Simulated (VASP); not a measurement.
Crystal: GdMg3.

```
CELL_PARAMETERS angstrom
0.00000 3.65500 3.65500
3.65500 0.00000 3.65500
3.65500 3.65500 0.00000
ATOMIC_POSITIONS crystal
Gd 0.00000 0.00000 0.00000
Mg 0.75000 0.75000 0.75000
Mg 0.25000 0.25000 0.25000
Mg 0.50000 0.50000 0.50000
```

- Program: VASP 6.6.1
- Task: single point
- Functional: PBE
- Potentials or basis: VASP PAW PBE potentials, release 64 (Gd, Mg)
- Cutoff: 520 eV
- k mesh: 6 × 6 × 6
- Occupations: fermi-dirac, width 0.05 eV
- Spin: collinear spin, ferromagnetic start
- Starting moments: [7.0, 0.0, 0.0, 0.0] μB

On this cell: pressure 0.7 GPa; largest force zero by symmetry; net moment 7.16 μB per cell; site moments Gd +6.83; Mg -0.00, -0.01 μB; band gap on the k mesh none (metal or under the smearing width).

The same run follows on a disturbed copy (atoms moved at random, drawn with an rms of 0.05 Å):

```xyz
4
Lattice="0.0000 3.6550 3.6550 3.6550 0.0000 3.6550 3.6550 3.6550 0.0000" Properties=species:S:1:pos:R:3 pbc="T T T"
Gd    0.0072    0.0441    0.0248
Mg    5.5228    5.4772    5.4170
Mg    1.8458    1.8002    1.8817
Mg    3.6317    3.6965    3.6465
```

Task: What does the disturbed cell give?

Result: The energy (extrapolated to zero smearing) moves by +8.3 meV/atom; pressure 1.6 GPa; largest force 0.397 eV/Å; net moment 7.15 μB per cell; site moments Gd +6.82; Mg -0.00, -0.01 μB; band gap on the k mesh none (metal or under the smearing width).

Forces in eV/Å, atoms in the order of the input:
```
Gd   0.123 -0.328 -0.185
Mg  -0.163  0.185  0.279
Mg  -0.075  0.246 -0.124
Mg   0.114 -0.102  0.031
```

Stress tensor (GPa, compression positive):
```
 1.61 -0.56  0.06
-0.56  1.57  0.11
 0.06  0.11  1.61
```

Caveats: spin-orbit coupling is left out, which moves the levels of the heavy elements; without U or exact exchange the f levels are misplaced, which can close gaps and shift moments and volumes.

Of two timed runs behind this (PBE single point; inputs of 4 atoms), the shorter took 2.1 min of wall time and the longer 8 min, on one MPI rank of Intel Xeon 6975P-C (Granite Rapids). Launch command: `mpirun -np 1 vasp_std > vasp.out`. The hosts were shared with other jobs.
